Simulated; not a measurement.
## Li₃P, a database entry at a rescaled volume

```yaml
crystal:
  lattice:
    - [4.22751, 0.00000, 0.00000]
    - [-2.11375, 3.66113, 0.00000]
    - [0.00000, 0.00000, 7.55465]
  atoms:
    - { symbol: Li, position: [0.00000, 0.00000, 0.25000] }
    - { symbol: Li, position: [0.00000, 0.00000, 0.75000] }
    - { symbol: Li, position: [0.33330, 0.66670, 0.58390] }
    - { symbol: Li, position: [0.66660, 0.33330, 0.08390] }
    - { symbol: Li, position: [0.33330, 0.66670, 0.91610] }
    - { symbol: Li, position: [0.66670, 0.33340, 0.41610] }
    - { symbol: P, position: [0.33330, 0.66670, 0.25000] }
    - { symbol: P, position: [0.66660, 0.33330, 0.75000] }
```

The numbers come from plane-wave PAW DFT: PBEsol, no spin polarisation, 420 eV, 7×7×4 Γ-centred k points, fermi-dirac occupations (width 0.1 eV). Nothing was relaxed.

Problem. What do density and ELF say about some of the short contacts?

Solution. Li–P at 2.44 Å: least valence density 0.15 e/Å³ and ELF 0.07 there, a closed-shell (ionic or weak) contact. Li–Li at 2.51 Å: least valence density 0.06 e/Å³ and ELF 0.08 there, a closed-shell (ionic or weak) contact. These are pseudo-fields; inside the PAW spheres they differ from the all-electron ones.

Problem. Is there a gap, and of what kind?

Solution. The gap is 0.63 eV, indirect (the least direct gap found is 2.06 eV).

Problem. Are the atoms at rest?

Solution. Nearly at rest: the largest force is 0.001 eV/Å.

Problem. Is the cell too large or too small?

Solution. The pressure is -0.8 GPa (compression positive), so with the atoms held at these fractions the cell would first shrink.

Problem. What is the formation energy?

Solution. -0.71 eV an atom against the elements' usual phases (free molecules for gases, crystals otherwise, with no correction for O₂ or N₂), so it is bound against them; other compounds may still compete. Relaxing would lower it.

Problem. Give the Bader charges.

Solution. Bader charges in e: Li +0.83, P -2.50. In the mean Li gives up most and P takes most.

Origin: a database entry at a rescaled volume. Caveats: the mesh misses a band edge that the path finds.

Run time: the run behind this (8 atoms in its input) needed 57 s (wall time) on one thread (processor not recorded). The program was a development build.
